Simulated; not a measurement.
**WS2: competing structures**

Computed with an electronic-structure code, DFT PBE, scalar-relativistic, plane waves, PAW. Settings: cutoff 420 eV, Γ-centred meshes no coarser than 0.19 Å⁻¹ for metals and 0.3 Å⁻¹ for insulators (2π included), Gaussian smearing.

Temperature and zero-point effects are left out. Larger cells and other orderings weren't all tried, so the list isn't exhaustive. The k mesh leaves about 4 meV/atom of noise in metals. Weakly bound directions are ill-defined at this level, which has no dispersion term (WS2 P6_3/mmc, WS2 R3m, WS2 P-3m1, WS2 I4/mmm). Spin–orbit coupling is left out. Magnetic atoms first started from parallel or listed moments, and other orders weren't tried. A dash marks a run without spin. The functional can misorder magnetic and non-magnetic phases.

```csv
#,started from,space group,atoms,V (Å³/atom),ΔE (meV/atom),gap on mesh (eV),net m per atom / largest site m (μB)
1,database cell,P6_3/mmc (No. 194),6,21.8,0,1.63,-
2,database cell,R3m (No. 160),3,21.9,0,1.64,-
3,database cell,P-3m1 (No. 164),12,27.7,0,1.66,-
4,"MoSi2 (C11b) type, changed",I4/mmm (No. 139),3,19.5,464,0.00,-
5,tetragonal zirconia type,P4_2/nmc (No. 137),6,17.4,796,0.00,0.53 / 0.99
6,"Cu2Sb type, changed",P4/nmm (No. 129),6,16.3,1025,0.00,-
```

The first two are tied within the noise. The first: Space group P6_3/mmc (No. 194), hexagonal, a = 3.188 Å, c = 14.871 Å. W is coordinated by 6 S at 2.42 Å; S has 3 W at 2.42 Å. Its energy against the elements is -0.832 eV/atom. Energies over the elements count from the lowest elemental structures computed at the same level, with no empirical corrections.

```cif
data_structure
_symmetry_space_group_name_H-M 'P6_3/mmc'
_symmetry_Int_Tables_number 194
_cell_length_a 3.1878
_cell_length_b 3.1878
_cell_length_c 14.8712
_cell_angle_alpha 90.000
_cell_angle_beta 90.000
_cell_angle_gamma 120.000
_cell_volume 130.87
loop_
_atom_site_label
_atom_site_type_symbol
_atom_site_symmetry_multiplicity
_atom_site_Wyckoff_symbol
_atom_site_fract_x
_atom_site_fract_y
_atom_site_fract_z
_atom_site_occupancy
W1 W 2 c 0.33333 0.66667 0.25000 1
S1 S 4 f 0.33333 0.66667 0.64435 1
```

The second: Space group R3m (No. 160), trigonal, a = 3.188 Å, c = 22.429 Å. W is coordinated by 6 S at 2.42 Å; S on Wyckoff site a (1 atom of the primitive cell) is coordinated by 3 W at 2.42 Å; around S on Wyckoff site a (1 atom of the primitive cell) lie 3 W at 2.42 Å.

Cost: 25 of the runs behind this took 2.2 s to 9.3 min of wall time each (median 22 s), on 1 to 10 threads of various AMD EPYC, Arm Neoverse and Intel Xeon processors (where recorded). Launch command of the longest: `dft run input.yaml --threads 1 --pin off --max-ram 2560MiB --backend cpu --events-out ev --progress --plain --runs-dir out`. Some hosts were shared, and the program was a development build.
